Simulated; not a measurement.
Cu: estimating a missing relative

These are results of an electronic-structure code, DFT r2SCAN, scalar-relativistic, plane waves, PAW, not measurements. (500 eV cutoff, 18×18×10 k-mesh, Gaussian smearing of 0.10 eV, no spin polarisation)

The relaxed crystal:

```cif
data_structure
_symmetry_space_group_name_H-M 'P 1'
_symmetry_Int_Tables_number 1
_cell_length_a 2.5305
_cell_length_b 2.5305
_cell_length_c 4.1299
_cell_angle_alpha 90.000
_cell_angle_beta 90.000
_cell_angle_gamma 120.000
_cell_volume 22.90
loop_
_atom_site_label
_atom_site_type_symbol
_atom_site_fract_x
_atom_site_fract_y
_atom_site_fract_z
_atom_site_occupancy
Cu1 Cu 0.33333 0.66667 0.25000 1
Cu2 Cu 0.66667 0.33333 0.75000 1
```

The Cu site (2 of 2 atoms in the primitive cell) was filled with other elements, and cell and atoms were relaxed; all kept the space group, which the relaxation cannot lower (axis ratios that it leaves free still change). L is the cube root of the primitive cell's volume, r the tabulated covalent radius (Cordero; sp³ for C, low spin for Mn, Fe and Co). The settings named are the parent's; mesh and smearing follow each cell, and collinear spin was used with Co only.

With moments and this functional the run may sit in a state above the lowest one.

```csv
element,r (Å),V (Å³/atom),L (Å),gap (eV),ΔH_f (eV/atom)
Co,1.26,10.63,2.771,metal,-0.001
Cu,1.32,11.45,2.840,metal,0.011
Cd,1.44,22.03,3.532,metal,-0.001
Ag,1.45,17.33,3.260,metal,0.007
Ca,1.76,43.38,4.427,metal,0.008
K,2.03,77.02,5.361,metal,0.000
```

Energies of formation count from the elements' standard states in the same functional (gases as molecules, bromine and mercury as crystals, carbon as graphite, phosphorus as black phosphorus), at zero temperature and without zero-point motion.

Task: Estimate the volume per atom with Sr (r = 1.95 Å) from a straight line of L against r. How good is the estimate?

Result: Least squares gives L = -1.571 + 3.414 r (Å), with an rms miss of 0.100 Å, so L = 5.087 Å and V = L³/2 = 65.81 Å³/atom. The calculation gives 56.79 Å³/atom: the estimate is off by +15.9 % (0.244 Å in L), more than the line's rms miss. One radius scale is a crude guide here: covalent radii are averages over molecular and coordination compounds and ignore charge transfer, moments and the kind of bonding, which can differ among these elements. Sr shares its group with Ca, so it has as many valence electrons, though the shells beneath differ.

Task: And its gap and formation energy?

Result: Sr is a metal, with ΔH_f = 0.004 eV/atom, within the range of this series. That is zero within the method's error.

Timing: 14 of the runs behind this took 7.2 s to 3.4 min of wall time each (median 50 s), on one thread of AMD EPYC 7R43 (Zen 3) or Arm Neoverse V2 (where recorded). Launch command of the longest: `dft run input.yaml --threads 1 --pin off --max-ram 2560MiB --backend cpu --events-out ev --progress --plain --runs-dir out`. Some hosts were shared with other jobs. The program was a development build.
